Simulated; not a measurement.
Runs of the program on In2SbAs. Symmetry: R3m, No. 160, trigonal system. Conventional cell: a = 4.540 Å, b = 4.540 Å, c = 22.204 Å, α = 90.00°, β = 90.00°, γ = 120.00°. Around Sb (site symmetry 3m) lie 4 In at 2.82 to 2.88 Å. In (site symmetry 3m) is surrounded by 3 As at 2.74 Å and 1 Sb at 2.88 Å. In (site symmetry 3m) is surrounded by 1 As at 2.67 Å and 3 Sb at 2.82 Å. As (site symmetry 3m) has 4 In at 2.67 to 2.74 Å as nearest neighbours. The cell comes from a database or a generator and needn't be the stable form of this composition.

```csv
task,level,cutoff (eV),basis error allowed,pressure (GPa),largest force (eV/Å)
band structure,r2SCAN,247,0.002 eV/atom,(a),0.04
band structure,LDA,247,0.002 eV/atom,-3.5,0.03
single point,PBEsol,268,0.001 eV/atom,-2.2,0.03
band structure,PBEsol,247,0.002 eV/atom,-2.2,0.03
```

Alike in all rows: potentials or basis all-electron LAPW, scalar-relativistic; no spin polarisation; cell as given; k mesh 7 × 7 × 7; smearing fermi-dirac 0.05 eV.

**Question.** Fill in the values left out.

**Answer.** (a) -1.7.

Not every run made on this cell is shown here.

Wall-clock times with 4 atoms in the input: PBEsol single point, 76 s; PBEsol band structure, 1.7 min; LDA band structure, 1.7 min; r2SCAN band structure, 1.9 min. They ran on 2 threads of AMD EPYC 7R43 (Zen 3). Each time covers all that its run computed. The hosts were shared, so the times are rough. The program was a development build.
